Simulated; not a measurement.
# A point defect in Ga$_{2}$Se$_{3}$

The calculation used DFT PBEsol, scalar-relativistic, plane waves, PAW. Settings: 420 eV cutoff, 2×2×2 k-mesh, Gaussian smearing of 0.01 eV, collinear spin.

Host crystal, relaxed:

```
Ga Se
1.0
    -1.91349    5.75987    2.76977
     1.91349   -5.75987    2.76977
     1.91349    5.75987   -2.76977
Ga Se
2 3
Cartesian
  0.0000 7.6050 0.0541
  0.0000 3.9147 0.0541
  0.0000 1.7982 1.2737
  1.9135 3.9616 -1.4961
  0.0000 5.7599 1.4990
```

Supercell of 45 atoms, rows in host cell vectors: 0 -3 -3; 1 0 1; -2 0 1. Atoms relax at the host's cell, keeping the symmetry that the supercell leaves at the site. The cell is small, so energies carry finite-size errors of tenths of an eV. The host's Kohn–Sham gap is 0.51 eV. Atoms are taken from and returned to the elements' standard states. Charged cells are corrected for image charges with the computed static dielectric tensor (mean 11.8) and aligned with the host's potential at far atoms (alignment terms reach 0.06 eV; the program doubts the alignment in some charges, where it is up to 0.04 eV). No band-filling term is added, and the Fermi level counts from the host's valence band top.

The defect is a foreign atom on a Ga site at (0.670, 0.010, 0.660) of the host cell.

```tsv
charge	E_f at the valence band top (eV)	over the neutral state (eV)	moment (μB)	largest move (Å)	atoms near the site
+1	0.93	0.19	1.86	0.20	1 Se at 2.29 Å, 1 Se at 2.39 Å, 2 Se at 2.40 Å
0	0.74	0.00	2.00	0.14	1 Se at 2.31 Å, 1 Se at 2.41 Å, 2 Se at 2.42 Å
-1	1.47	0.74	2.75	0.14	1 Se at 2.35 Å, 1 Se at 2.45 Å, 2 Se at 2.46 Å
```

Among the charges computed the stable one is 0 at the valence band top and stays so across the gap. In charge +1, -1 the extra carrier would gain by moving to a band edge of the host, so it isn't bound in the gap. In charge +1, -1 the cell has partly filled bands: a level of the defect may be part filled, the carrier may sit in the host's bands, or levels may cross between the k points, so transitions that involve it are doubtful. Fractional moments come from partly filled bands of the small cell.

**Question.** Which element is it? Judge by the nearest distance in charge 0 and covalent radii.
A. Ba
B. Cs
C. Ta
D. V
E. Na

**Answer.** D. The nearest neighbour is Se at 2.31 Å, and the summed covalent radii with Se are 3.35 Å for Ba, 3.64 Å for Cs, 2.86 Å for Na, 2.90 Å for Ta, 2.73 Å for V, so V fits best. Bonds can miss such sums by a tenth of an ångström or more.

Time and hardware: 7 of the runs behind this needed 1.5 s to 12 min of wall time each (median 48 s), on 1 to 4 threads of Arm Neoverse V2 or Intel Xeon 6975P-C (Granite Rapids), where recorded. Among them: PBEsol single point, 48 s on 4 threads; PBEsol relaxation (3 runs), 8.1 to 12 min each on 4 threads. Launch command of the longest: `dft run input.yaml --threads 4 --pin off --max-ram 10240MiB --backend cpu --events-out ev --progress --plain --runs-dir out`. This isn't a like-for-like benchmark. Some machines were shared, and the program was a development build.
